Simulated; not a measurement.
Crystal: WSeS, a slab with vacuum.

```
CELL_PARAMETERS angstrom
3.24783 0.00000 0.00000
-1.62392 2.81270 0.00000
0.00000 0.00000 22.77338
ATOMIC_POSITIONS crystal
W 0.33333 0.66667 0.45132
W 0.00000 0.00000 0.15055
Se 0.00000 0.00000 0.37720
Se 0.00000 0.00000 0.52538
S 0.33333 0.66667 0.21810
S 0.33333 0.66667 0.08305
```

Base run:

```yaml
Program: an electronic-structure code
Functional: PBEsol
Potentials_or_basis: built-in PAW
Cutoff: 420 eV
Density_cutoff: 1680 eV
k_mesh: 9 × 9 × 2
Occupations: fermi-dirac, width 0.05 eV
Spin: no spin polarisation
Hubbard_terms: W d U = 2 eV
```

Its results: band gap on the k mesh 0.69 eV, direct; largest force 0.110 eV/Å.

The run is repeated on the same cell with these changes: hubbard terms from W d U = 2 eV to W d U = 1 eV. What comes out?

Band gap on the k mesh 0.75 eV, direct; largest force 0.117 eV/Å.

Caveats: spin-orbit coupling is left out, which moves the levels of the heavy elements; the PAW data sets come from PBE, with cores solved anew for the run's functional, which leaves a small shift of forces and pressure.

Not every run made on this cell is shown here.

Timing: of two timed runs behind this (PBEsol+U band structure; inputs of 6 atoms), the shorter took 22 s of wall time and the longer 23 s, on 2 threads of Intel Xeon 6975P-C (Granite Rapids). The hosts were shared, and the program was a development build.
